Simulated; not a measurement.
## Notes on BaAgBi

```yaml
crystal:
  lattice:
    - [4.97015, 0.00000, 0.00000]
    - [-2.48508, 4.30428, 0.00000]
    - [0.00000, 0.00000, 9.17653]
  atoms:
    - { symbol: Ba, position: [0.00000, 0.00000, 0.00000] }
    - { symbol: Ba, position: [0.00000, 0.00000, 0.50000] }
    - { symbol: Ag, position: [0.33330, 0.66670, 0.25000] }
    - { symbol: Ag, position: [0.66660, 0.33330, 0.75000] }
    - { symbol: Bi, position: [0.33330, 0.66670, 0.75000] }
    - { symbol: Bi, position: [0.66660, 0.33330, 0.25000] }
```

The numbers come from plane-wave PAW DFT: PBE, no spin polarisation, 420 eV, 8×8×4 Γ-centred k points, fermi-dirac occupations (width 0.1 eV). Nothing was relaxed.

Task: How is the charge shared?

Result: Bader charges in e: Ba +1.25, Ag -0.42, Bi -0.83. In the mean Ba gives up most and Bi takes most.

Task: What do density and ELF say about some of the short contacts?

Result: Ag–Bi at 2.87 Å: least valence density 0.29 e/Å³ and ELF 0.28 there. Ba–Ag at 3.67 Å: least valence density 0.07 e/Å³ and ELF 0.08 there. Ba–Bi at 3.67 Å: least valence density 0.10 e/Å³ and ELF 0.12 there. These are pseudo-fields; inside the PAW spheres they differ from the all-electron ones.

Task: What is the formation energy?

Result: -0.68 eV an atom against the elements' usual phases (free molecules for gases, crystals otherwise, with no correction for O₂ or N₂), so it is bound against them; other compounds may still compete. Relaxing would lower it.

Task: Metal or insulator?

Result: It is a semimetal on this mesh, with about 0.083 states/eV a cell as the mean within 0.25 eV of the Fermi level, mostly Bi p (62 %).

Origin: a database entry at a rescaled volume.

Timing: the run behind this (6 atoms in its input) needed 82 s of wall time on one thread (processor not recorded). The program was a development build.
